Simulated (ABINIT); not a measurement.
# MnAu (P4/mmm) in ABINIT: a series of runs

The runs below take MnAu through single point, with PBE.

All numbers are computed with ABINIT 10.8.3 (patched build); they aren't measurements. Logs are shortened: lines on timing, memory, paths and dates and some standing lists are left out, and cuts for length are marked. The log counts tension as positive stress, the text compression.

**1. The crystal as given**

The structure is tetragonal, space group P4/mmm (No. 123). The conventional cell has a = 3.189 Å, b = 3.189 Å, c = 3.310 Å, α = 90.00°, β = 90.00°, γ = 90.00°. Au (site symmetry 4/mmm) is surrounded by 8 Mn at 2.80 Å and 4 Au at 3.19 Å. Mn (site symmetry 4/mmm) has 8 Au at 2.80 Å and 4 Mn at 3.19 Å as nearest neighbours.

The cell comes from a database or a generator and needn't be the stable form of this composition.

**2. Single point, PBE**

The input, run.abi:

```
# Pseudopotentials
pp_dirpath "./"
pseudos "Au.GGA_PBE-JTH.xml, Mn.GGA_PBE-JTH.xml"

# Structure
acell 3.188725 3.188725 3.309863 Angstrom
rprim
     1.0000000000     0.0000000000     0.0000000000
     0.0000000000     1.0000000000     0.0000000000
     0.0000000000     0.0000000000     1.0000000000
ntypat 2
znucl 79 25
natom 2
typat 1 2
xred
     0.0000000000     0.0000000000     0.0000000000
     0.5000000000     0.5000000000     0.5000000000

# Plane-wave basis
ecut 707.496042 eV
pawecutdg 48.0
pawxcdev 0

# k points
kptopt 1
ngkpt 5 5 5
nshiftk 1
shiftk 0.0 0.0 0.0

# Exchange and correlation
ixc 11

# Bands and occupations
nband 17
occopt 3
tsmear 0.00183747

# SCF cycle
nstep 100
tolvrs 1.0e-9

# Output
iomode 3
prtwf 0
prtden 0
prteig 0
prtebands 0
enunit 2
```

Potentials or basis: JTH PAW PBE v2.0.

Launch:

```bash
> abinit run.abi > log 2>&1
```

run.abo:

```text
.Version 10.8.3 of ABINIT
 Symmetries : space group P4/m m m (#123); Bravais tP (primitive tetrag.)
================================================================================
 Values of the parameters that define the memory need of the present run
     intxc =       0    ionmov =       0      iscf =      17    lmnmax =      18
     lnmax =       6     mgfft =      30  mpssoang =       3    mqgrid =    3001
     natom =       2  nloc_mem =       2    nspden =       1   nspinor =       1
    nsppol =       1      nsym =      16    n1xccc =       1    ntypat =       2
    occopt =       3   xclevel =       2
       mpw =        1460          nfft =       27000          nkpt =          18
 PAW method is used; the additional fine FFT grid is defined by:
   mgfftf=        40    nfftf =     64000
================================================================================
================================================================================

--------------------------------------------------------------------------------
------------- Echo of variables that govern the present computation ------------
--------------------------------------------------------------------------------
 -outvars: echo values of preprocessed input variables --------
            acell      6.0258169408E+00  6.0258169408E+00  6.2547345843E+00 Bohr
              amu      1.96966540E+02  5.49380500E+01
             ecut      2.60000000E+01 Hartree
           enunit           2
              ixc          11
         kptrlatt        5    0    0      0    5    0      0    0    5
          kptrlen      3.01290847E+01
            natom           2
            nband          17
            ngfft          30      30      30
          ngfftdg          40      40      40
             nkpt          18
            nstep         100
             nsym          16
           ntypat           2
           occopt           3
        pawecutdg      4.80000000E+01 Hartree
         pawxcdev           0
           prtden           0
        prtebands           0
           prteig           0
            prtwf           0
          spgroup         123
           tolvrs      1.00000000E-09
           tsmear      1.83747000E-03 Hartree
            typat      1  2
           useylm           1
           xangst      0.0000000000E+00  0.0000000000E+00  0.0000000000E+00
                       1.5943625000E+00  1.5943625000E+00  1.6549315000E+00
            xcart      0.0000000000E+00  0.0000000000E+00  0.0000000000E+00
                       3.0129084704E+00  3.0129084704E+00  3.1273672921E+00
             xred      0.0000000000E+00  0.0000000000E+00  0.0000000000E+00
                       5.0000000000E-01  5.0000000000E-01  5.0000000000E-01
            znucl       79.00000   25.00000

================================================================================

 chkinp: Checking input parameters for consistency.

================================================================================
== DATASET  1 ==================================================================

--- !DatasetInfo
iteration_state: {dtset: 1, }
dimensions: {natom: 2, nkpt: 18, mband: 17, nsppol: 1, nspinor: 1, nspden: 1, mpw: 1460, }
cutoff_energies: {ecut:  26.0, pawecutdg:  48.0, }
electrons: {nelect:   2.60000000E+01, charge:   0.00000000E+00, occopt:   3.00000000E+00, tsmear:   1.83747000E-03, }
meta: {optdriver: 0, ionmov: 0, optcell: 0, iscf: 17, paral_kgb: 0, }
...

 Exchange-correlation functional for the present dataset will be:
  GGA: Perdew-Burke-Ernzerhof functional - ixc=11
  J.P.Perdew, K.Burke, M.Ernzerhof, PRL 77, 3865 (1996)

 Real(R)+Recip(G) space primitive vectors, cartesian coordinates (Bohr,Bohr^-1):
 R(1)=  6.0258169  0.0000000  0.0000000  G(1)=  0.1659526  0.0000000  0.0000000
 R(2)=  0.0000000  6.0258169  0.0000000  G(2)=  0.0000000  0.1659526  0.0000000
 R(3)=  0.0000000  0.0000000  6.2547346  G(3)=  0.0000000  0.0000000  0.1598789
 Unit cell volume ucvol=  2.2711235E+02 bohr^3
 Angles (23,13,12)=  9.00000000E+01  9.00000000E+01  9.00000000E+01 degrees

 Coarse grid specifications (used for wave-functions):

 getcut: wavevector=  0.0000  0.0000  0.0000  ngfft=  30  30  30
         ecut(hartree)=     26.000   => boxcut(ratio)=   2.08959

 Fine grid specifications (used for densities):

 getcut: wavevector=  0.0000  0.0000  0.0000  ngfft=  40  40  40
         ecut(hartree)=     48.000   => boxcut(ratio)=   2.05053

--- Pseudopotential description ------------------------------------------------
- pspini: atom type   1  psp file is ./Au.GGA_PBE-JTH.xml
 Pseudopotential format is: paw10
 basis_size (lnmax)=  6 (lmn_size= 18), orbitals=   0   0   1   1   2   2
 Spheres core radius: rc_sph= 2.50869560
 Shapefunction is SIN type: shapef(r)=[sin(pi*r/rshp)/(pi*r/rshp)]**2
 Radius for shape functions =  2.26305713
 Compensation charge density is not taken into account in XC energy/potential

- pspini: atom type   2  psp file is ./Mn.GGA_PBE-JTH.xml
 Pseudopotential format is: paw10
 basis_size (lnmax)=  6 (lmn_size= 18), orbitals=   0   0   1   1   2   2
 Spheres core radius: rc_sph= 2.11191681
 Shapefunction is SIN type: shapef(r)=[sin(pi*r/rshp)/(pi*r/rshp)]**2
 Radius for shape functions =  1.80270168
 Compensation charge density is not taken into account in XC energy/potential

   1.69109997E+03                                ecore*ucvol(ha*bohr**3)
--------------------------------------------------------------------------------

================================================================================

--- !BeginCycle
iteration_state: {dtset: 1, }
solver: {iscf: 17, nstep: 100, nline: 4, wfoptalg: 10, }
tolerances: {tolvrs: 1.00E-09, }
...

     iter   Etot(hartree)      deltaE(h)  residm     nres2
 ETOT  1  -138.41283213483    -1.384E+02 1.016E+00 3.090E+01
 ETOT  2  -139.02763162776    -6.148E-01 3.768E-02 5.288E+01
 ETOT  3  -138.94860081049     7.903E-02 2.465E-02 1.757E+01
 ETOT  4  -138.91636682645     3.223E-02 7.432E-03 2.589E+00
 ETOT  5  -138.91400520974     2.362E-03 1.134E-02 3.874E-01
 ETOT  6  -138.91651848336    -2.513E-03 9.416E-04 6.513E-01
 ETOT  7  -138.91544228450     1.076E-03 9.034E-04 7.183E-02
 ETOT  8  -138.91583379412    -3.915E-04 1.880E-04 8.184E-03
 ETOT  9  -138.91588307598    -4.928E-05 1.596E-04 8.397E-03
 ETOT 10  -138.91588068327     2.393E-06 3.933E-05 4.106E-03
 ETOT 11  -138.91587721772     3.466E-06 4.713E-05 2.819E-03
 ETOT 12  -138.91587164810     5.570E-06 1.593E-05 3.188E-04
 ETOT 13  -138.91587234305    -6.950E-07 2.114E-05 2.372E-05
 ETOT 14  -138.91587250243    -1.594E-07 1.441E-05 1.494E-05
 ETOT 15  -138.91587256956    -6.713E-08 1.924E-05 4.257E-05
 ETOT 16  -138.91587250803     6.153E-08 1.399E-05 2.033E-05
 ETOT 17  -138.91587246700     4.103E-08 1.866E-05 1.357E-06
 ETOT 18  -138.91587247490    -7.899E-09 1.356E-05 6.753E-07
 ETOT 19  -138.91587247572    -8.194E-10 1.797E-05 7.311E-07
 ETOT 20  -138.91587247528     4.358E-10 1.301E-05 4.659E-07
 ETOT 21  -138.91587247436     9.244E-10 1.712E-05 8.025E-08
 ETOT 22  -138.91587247443    -6.747E-11 1.236E-05 1.560E-10

 At SCF step   22       nres2   =  1.56E-10 < tolvrs=  1.00E-09 =>converged.

 Cartesian components of stress tensor (hartree/bohr^3)
  sigma(1 1)=  6.60208076E-04  sigma(3 2)=  0.00000000E+00
  sigma(2 2)=  6.60208076E-04  sigma(3 1)=  0.00000000E+00
  sigma(3 3)=  6.04975544E-04  sigma(2 1)=  0.00000000E+00

--- !ResultsGS
iteration_state: {dtset: 1, }
comment   : Summary of ground state results
lattice_vectors:
- [  6.0258169,   0.0000000,   0.0000000, ]
- [  0.0000000,   6.0258169,   0.0000000, ]
- [  0.0000000,   0.0000000,   6.2547346, ]
lattice_lengths: [   6.02582,    6.02582,    6.25473, ]
lattice_angles: [ 90.000,  90.000,  90.000, ] # degrees, (23, 13, 12)
lattice_volume:   2.2711235E+02
convergence: {deltae: -6.747E-11, res2:  1.560E-10, residm:  1.236E-05, diffor: null, }
etotal    :  -1.38915872E+02
entropy   :   0.00000000E+00
fermie    :   2.40319916E-01
cartesian_stress_tensor: # hartree/bohr^3
- [  6.60208076E-04,   0.00000000E+00,   0.00000000E+00, ]
- [  0.00000000E+00,   6.60208076E-04,   0.00000000E+00, ]
- [  0.00000000E+00,   0.00000000E+00,   6.04975544E-04, ]
pressure_GPa:  -1.8882E+01
xred      :
- [  0.0000E+00,   0.0000E+00,   0.0000E+00, Au]
- [  5.0000E-01,   5.0000E-01,   5.0000E-01, Mn]
cartesian_forces: # hartree/bohr
- [ -0.00000000E+00,  -0.00000000E+00,  -0.00000000E+00, ]
- [ -0.00000000E+00,  -0.00000000E+00,  -0.00000000E+00, ]
force_length_stats: {min:   0.00000000E+00, max:   0.00000000E+00, mean:   0.00000000E+00, }
...

 Integrated electronic density in atomic spheres:
 ------------------------------------------------
 Atom  Sphere_radius  Integrated_density
    1        2.50870          9.46941109
    2        2.11192         13.02924183

================================================================================

 ----iterations are completed or convergence reached----

 Mean square residual over all n,k,spin=   55.103E-09; max=  12.361E-06
 reduced coordinates (array xred) for    2 atoms
       0.000000000000      0.000000000000      0.000000000000
       0.500000000000      0.500000000000      0.500000000000
 rms dE/dt=  0.0000E+00; max dE/dt=  0.0000E+00; dE/dt below (all hartree)
    1       0.000000000000      0.000000000000      0.000000000000
    2       0.000000000000      0.000000000000      0.000000000000

 cartesian coordinates (angstrom) at end:
    1      0.00000000000000     0.00000000000000     0.00000000000000
    2      1.59436250000000     1.59436250000000     1.65493150000000

 cartesian forces (hartree/bohr) at end:
    1     -0.00000000000000    -0.00000000000000    -0.00000000000000
    2     -0.00000000000000    -0.00000000000000    -0.00000000000000
 frms,max,avg= 0.0000000E+00 0.0000000E+00   0.000E+00  0.000E+00  0.000E+00 h/b

 cartesian forces (eV/Angstrom) at end:
    1     -0.00000000000000    -0.00000000000000    -0.00000000000000
    2     -0.00000000000000    -0.00000000000000    -0.00000000000000
 frms,max,avg= 0.0000000E+00 0.0000000E+00   0.000E+00  0.000E+00  0.000E+00 e/A
 length scales=  6.025816940835  6.025816940835  6.254734584276 bohr
              =  3.188725000000  3.188725000000  3.309863000000 angstroms
 Fermi (or HOMO) energy (hartree) =   0.24032   Average Vxc (hartree)=  -0.42146
 Eigenvalues (hartree) for nkpt=  18  k points:
 kpt#   1, nband= 17, wtk=  0.00800, kpt=  0.0000  0.0000  0.0000 (reduced coord)
  -2.66201   -1.51352   -1.51288   -1.51288   -0.05966    0.04390    0.04493    0.11022
   0.11022    0.11576    0.22623    0.23158    0.26065    0.26106    0.26106    0.47778
   0.51817
      occupation numbers for kpt#   1
   2.00000    2.00000    2.00000    2.00000    2.00000    2.00000    2.00000    2.00000
   2.00000    2.00000    1.99907    1.98296    0.00003    0.00003    0.00003    0.00000
   0.00000
 prteigrs : prtvol=0 or 1, do not print more k-points.

 Fermi (or HOMO) energy (eV) =   6.53944   Average Vxc (eV)= -11.46841
 Eigenvalues (   eV  ) for nkpt=  18  k points:
 kpt#   1, nband= 17, wtk=  0.00800, kpt=  0.0000  0.0000  0.0000 (reduced coord)
 -72.43694  -41.18496  -41.16747  -41.16747   -1.62354    1.19451    1.22273    2.99935
   2.99935    3.15008    6.15592    6.30160    7.09274    7.10389    7.10389   13.00108
  14.10009
 prteigrs : prtvol=0 or 1, do not print more k-points.

--- !EnergyTerms
iteration_state     : {dtset: 1, }
comment             : Components of total free energy in Hartree
kinetic             :  2.15412974402169E+01
hartree             :  2.90932777677196E+01
xc                  : -6.68490739880313E+00
Ewald energy        : -1.02135849021515E+02
psp_core            :  7.44609425456679E+00
local_psp           : -8.24070828555340E+01
PAW spherical_terms : -5.76701604062545E+00
internal            : -1.38914185853974E+02
'-kT*entropy'       : -1.68103066960937E-03
total_energy        : -1.38915866884644E+02
total_energy_eV     : -3.78009330949332E+03
...

--- !EnergyTermsDC
iteration_state     : {dtset: 1, }
comment             : '"Double-counting" decomposition of free energy'
band_energy         : -1.20662570420564E+01
Ewald energy        : -1.02135849021515E+02
psp_core            :  7.44609425456679E+00
xc_dc               : -2.74231118776172E+01
PAW spherical_terms : -4.73506775713411E+00
internal            : -1.38914191443756E+02
'-kT*entropy'       : -1.68103066960937E-03
total_energy_dc     : -1.38915872474425E+02
total_energy_dc_eV  : -3.78009346159902E+03
...

--- !EnergyTermsWithPAWCore
iteration_state     : {dtset: 1, }
comment             : 'Components of total free energy, including PAW core contributions'
Total energy        : -2.01705688125984E+04
Total energy DC     : -2.01705688181882E+04
Total energy (eV)   : -5.48869138760753E+05
Total energy DC (eV): -5.48869138912859E+05
...

 Cartesian components of stress tensor (hartree/bohr^3)
  sigma(1 1)=  6.60208076E-04  sigma(3 2)=  0.00000000E+00
  sigma(2 2)=  6.60208076E-04  sigma(3 1)=  0.00000000E+00
  sigma(3 3)=  6.04975544E-04  sigma(2 1)=  0.00000000E+00

-Cartesian components of stress tensor (GPa)         [Pressure= -1.8882E+01 GPa]
- sigma(1 1)=  1.94239922E+01  sigma(3 2)=  0.00000000E+00
- sigma(2 2)=  1.94239922E+01  sigma(3 1)=  0.00000000E+00
- sigma(3 3)=  1.77989950E+01  sigma(2 1)=  0.00000000E+00

== END DATASET(S) ==============================================================
================================================================================

 -outvars: echo values of variables after computation  --------
            acell      6.0258169408E+00  6.0258169408E+00  6.2547345843E+00 Bohr
           etotal     -1.3891587247E+02
            fcart     -0.0000000000E+00 -0.0000000000E+00 -0.0000000000E+00
                      -0.0000000000E+00 -0.0000000000E+00 -0.0000000000E+00
           strten      6.6020807644E-04  6.6020807644E-04  6.0497554370E-04
                       0.0000000000E+00  0.0000000000E+00  0.0000000000E+00
           xangst      0.0000000000E+00  0.0000000000E+00  0.0000000000E+00
                       1.5943625000E+00  1.5943625000E+00  1.6549315000E+00
             xred      0.0000000000E+00  0.0000000000E+00  0.0000000000E+00
                       5.0000000000E-01  5.0000000000E-01  5.0000000000E-01
 Calculation completed.
```

Run time: 23 s. Hardware: 1 thread of Arm Neoverse V2, shared host; peak memory 0.11 GiB.

What came out:

```
Free energy                                           : -3780.0935 eV
Pressure                                              : -18.9 GPa
Band gap on the k mesh                                : none (metal or under the smearing width)
Valence electrons inside the program's atomic spheres : Au 9.47; Mn 13.03
```

Levels at points of the mesh, in eV from the Fermi level:
| k point | band 10 | band 11 | band 12 | band 13 | band 14 | band 15 | band 16 | band 17 |
| --- | --- | --- | --- | --- | --- | --- | --- | --- |
| (0.00, 0.00, 0.00) | -3.39 | -0.38 | -0.24 | 0.55 | 0.56 | 0.56 | 6.46 | 7.56 |

Caveat: the k mesh is coarse (spacing up to 0.39 Å⁻¹), so the values aren't converged. The run has no spin-orbit coupling, so splittings on Au are missing.

[end of part 1 of 2]
